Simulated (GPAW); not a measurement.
The system is SbAs.

```xyz
2
Lattice="2.0327 1.1736 3.7166 -2.0327 1.1736 3.7166 0.0000 -2.3472 3.7166" Properties=species:S:1:pos:R:3 pbc="T T T"
Sb    0.0000    0.0000    8.5954
As    0.0000    0.0000    2.5544
```

The cell is a database's computed one.

* Program: GPAW 26.7.0
* Task: relaxation of cell and atoms
* Functional: RPBE
* Dispersion: D4
* Potentials or basis: the program's PAW data sets (release 1.2.1) made for this functional
* Cutoff: 600 eV
* Basis: pw
* k mesh: 8 × 8 × 8
* Occupations: fermi-dirac, width 0.05 eV
* Spin: no spin polarisation

At the start: pressure -3.2 GPa; volume 26.60 Å³/atom.

Question: How do energy, volume and symmetry change on relaxing?

Answer: Over 35 steps the energy falls by 43.4 meV/atom and the volume is 23.99 Å³/atom (-9.8 %); space group R3m (No. 160, to 0.05 Å).

The path:
| step | energy change (eV) | largest force (eV/Å) | pressure (GPa) | volume (Å³) |
| --- | --- | --- | --- | --- |
| 1 | 0.0000 | 0.2521 | -3.23 | 53.20 |
| 2 | -0.0095 | 0.2690 | -2.88 | 52.77 |
| 3 | -0.0251 | 0.2965 | -2.21 | 51.98 |
| 4 | -0.0420 | 0.3232 | -1.30 | 50.93 |
| 5 | -0.0564 | 0.3281 | -0.31 | 49.78 |
| 6 | -0.0669 | 0.2831 | 0.53 | 48.72 |
| 7 | -0.0738 | 0.1777 | 1.06 | 47.88 |
| 8 | -0.0771 | 0.0322 | 1.20 | 47.34 |
| 9 | -0.0770 | 0.1178 | 0.94 | 47.10 |
| 10 | -0.0773 | 0.1174 | 0.90 | 47.13 |
| 11 | -0.0779 | 0.1164 | 0.81 | 47.18 |
| 12 | -0.0787 | 0.1145 | 0.69 | 47.27 |
| 13 | -0.0797 | 0.1116 | 0.55 | 47.37 |
| 14 | -0.0807 | 0.1072 | 0.39 | 47.49 |
| 15 | -0.0816 | 0.1011 | 0.22 | 47.62 |
| 16 | -0.0824 | 0.0931 | 0.07 | 47.75 |
| 17 | -0.0833 | 0.0820 | -0.07 | 47.89 |
| 18 | -0.0841 | 0.0666 | -0.17 | 48.02 |
| 19 | -0.0850 | 0.0445 | -0.21 | 48.12 |
| 20 | -0.0859 | 0.0113 | -0.19 | 48.19 |
| 21 | -0.0864 | 0.0345 | -0.10 | 48.22 |
| 22 | -0.0864 | 0.0342 | -0.10 | 48.21 |
| 23 | -0.0864 | 0.0336 | -0.10 | 48.21 |
| 24 | -0.0864 | 0.0326 | -0.09 | 48.20 |
| 25 | -0.0865 | 0.0313 | -0.09 | 48.20 |
| 26 | -0.0865 | 0.0297 | -0.08 | 48.18 |
| 27 | -0.0865 | 0.0279 | -0.08 | 48.17 |
| 28 | -0.0866 | 0.0257 | -0.07 | 48.16 |
| 29 | -0.0866 | 0.0231 | -0.06 | 48.14 |
| 30 | -0.0866 | 0.0199 | -0.05 | 48.12 |
| 31 | -0.0867 | 0.0160 | -0.04 | 48.10 |
| 32 | -0.0867 | 0.0115 | -0.02 | 48.07 |
| 33 | -0.0868 | 0.0064 | -0.01 | 48.04 |
| 34 | -0.0868 | 0.0008 | 0.00 | 48.01 |
| 35 | -0.0868 | 0.0048 | 0.01 | 47.98 |

Final structure:
```xyz
2
Lattice="2.0124 1.1618 3.4204 -2.0124 1.1618 3.4204 0.0000 -2.3237 3.4204" Properties=species:S:1:pos:R:3 pbc="T T T"
Sb    0.0000    0.0000    7.8348
As    0.0000    0.0000    2.4263
```

Caveat: the real-space grid changes only in steps as the cell moves; pairwise dispersion overbinds metals, which lowers pressure and volume.

The RPBE+D4 cell relaxation behind this (2 atoms in its input) needed 16 min of wall time on one thread of Arm Neoverse V2. The host was shared with other jobs.
